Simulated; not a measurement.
# Energy, volume and coordination in TaSi2

Computed with DFT PBE, scalar-relativistic, plane waves, PAW. Settings: cutoff 420 eV, Γ-centred meshes spaced at most about 0.3 Å⁻¹, and about 0.25 Å⁻¹ or finer for metals (2π included), Gaussian smearing. No spin polarisation.

Temperature and zero-point effects are left out. Rows are sorted by volume; energies count from the lowest form computed. Coordination counts Si atoms around Ta (those within 1.25 times the shortest such distance or 1.15 times the sum of covalent radii, 1.27 where that leaves under three; a plus sign parts nearer from farther groups). The table shows 7 of 17 forms computed.

```tsv
row	form	source	atoms	coordination	V (Å³/atom)	gap on mesh (eV)	ΔE (meV/atom)
1	P6_422	COD	9	Ta 10	14.7	0	0
2	Fddd	invented	6	Ta 8+2	14.8	0	31
3	P6/mmm	invented	3	Ta 12	14.9	0	499
4	Ni2In type, P6_3/mmc	invented	6	Ta 5+6	15.4	0	?
5	R-3m	invented	3	Ta 8	16.3	0	319
6	Amm2	invented	3	Ta 6	16.5	0	437
7	R-3m	invented	3	Ta 8	17.6	0	841
```

The cell of row 4:

```cif
data_structure
_symmetry_space_group_name_H-M 'P6_3/mmc'
_symmetry_Int_Tables_number 194
_cell_length_a 4.5914
_cell_length_b 4.5914
_cell_length_c 5.0482
_cell_angle_alpha 90.000
_cell_angle_beta 90.000
_cell_angle_gamma 120.000
_cell_volume 92.16
loop_
_atom_site_label
_atom_site_type_symbol
_atom_site_symmetry_multiplicity
_atom_site_Wyckoff_symbol
_atom_site_fract_x
_atom_site_fract_y
_atom_site_fract_z
_atom_site_occupancy
Ta1 Ta 2 c 0.33333 0.66667 0.25000 1
Si1 Si 2 d 0.33333 0.66667 0.75000 1
Si2 Si 2 a 0.00000 0.00000 0.00000 1
```

Task: Estimate the missing energy, and say where the row ranks.

Result: 0.61 eV/atom, which puts it above row 3 and below row 7. Counting Si atoms around Ta, row 4 has Ta 5+6 and the lowest form (row 1) has Ta 10. Row 4 holds Si–Si chains (shortest 2.52 Å); in the lowest form (row 1) the shortest Si–Si distance is 2.57 Å, near bonding range too.

The lowest form is a structure that the Crystallography Open Database (COD) lists.

Spin–orbit coupling, which can matter for Ta, is left out. Cells relaxed within their symmetry can be saddle points. Some types were kept out of the candidates beforehand, so the set may lack a known form.

The energies follow neither packing density nor coordination number alone. P6/mmm has the most Si neighbours around Ta and nearly the smallest volume, yet lies 499 meV/atom above the lowest form, while the two R-3m forms share eightfold coordination but differ widely in energy. What probably matters is how well the arrangement serves directional Ta d–Si p bonding at this electron count. The P6_422 and Fddd forms are the C40 and C54 disilicide types, which stack similar close-packed TaSi2 layers in different sequences. Their local bonding is therefore much alike, which explains the gap of only 31 meV/atom, and the preference for C40 agrees with the known behaviour of group 5 disilicides.

The Ni2In-type cell abandons this layer motif and splits Si into two inequivalent sites, one of them in chains. Its Si–Si contacts are stretched relative to a normal single bond and little shorter than those in the lowest form, so they offer no clear compensation for less favourable Ta–Si bonding. Confirming that electronic picture would require a density of states or a bonding analysis.
